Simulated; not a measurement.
What moves the field gradients of TiCl4?

Cell of run 1: a COD entry.

Space group P2_1/c (No. 14); a = 9.6700, b = 6.4737, c = 9.6820 Å, β = 102.17°.

```csv
site,Wyckoff,site symmetry,x,y,z
Ti,4e,1,0.2509,0.0767,0.1333
Cl5,4e,1,0.1897,0.3923,0.0765
Cl9,4e,1,0.0772,0.9167,0.1957
Cl13,4e,1,0.3068,0.9203,0.9553
Cl17,4e,1,0.4314,0.0748,0.3089
```

One atom of each set is listed.

Relaxed positions (PBE, cell held):

Ti (0.2505, 0.0773, 0.1320)
Cl5 (0.1889, 0.3948, 0.0748)
Cl9 (0.0757, 0.9161, 0.1949)
Cl13 (0.3071, 0.9198, 0.9531)
Cl17 (0.4320, 0.0755, 0.3087)

All runs are DFT with the program (plane waves and PAW, scalar-relativistic unless spin–orbit coupling is named, Γ-centred meshes, Fermi–Dirac smearing where given) in this cell.

Run 1: PBE, atoms as given; 420 eV, 3×5×3 k-points, smearing 0.02 eV.
Run 2: PBE, atoms relaxed; 420 eV, 3×5×3 k-points, smearing 0.02 eV.
Run 3: r2SCAN, at the relaxed atoms; 500 eV, 3×5×3 k-points, smearing 0.02 eV.

```
run  Cl5 V_zz (η)  Cl9 V_zz (η)  Cl13 V_zz (η)
  1   5.69 (0.02)   5.70 (0.04)    5.72 (0.04)
  2             ?             ?              ?
  3   6.18 (0.02)   6.24 (0.03)    6.23 (0.05)
```

V_zz in 10²¹ V/m²; 3 of the 5 sets of like atoms are followed.

**Question.** Estimate the row of run 2.

**Answer.** Cl5: 6.03 (0.02); Cl9: 6.09 (0.03); Cl13: 6.08 (0.04). It lies nearest to run 3, from whose tensors on these sites it differs by 0.15 at most (largest principal value of the difference, on Cl13). Taken one at a time, the positions of the atoms (as given or relaxed) move the tensors on these sites by up to 0.39 (largest principal value of the change, on Cl9), the functional (r2SCAN with its higher cutoff) by 0.15 (Cl13).

In run 1 the atoms aren't at the calculated equilibrium (largest force 0.27 eV/Å).

Cost: 3 timed runs behind this (inputs of 20 atoms) needed 70 s to 3.4 min of wall time each, on one thread of Arm Neoverse V2. Launch command: `dft run input.yaml --threads 1 --pin off --max-ram 3072MiB --backend cpu --events-out ev --progress --plain --runs-dir out`. The hosts were shared, so the times are rough. The program was a development build.
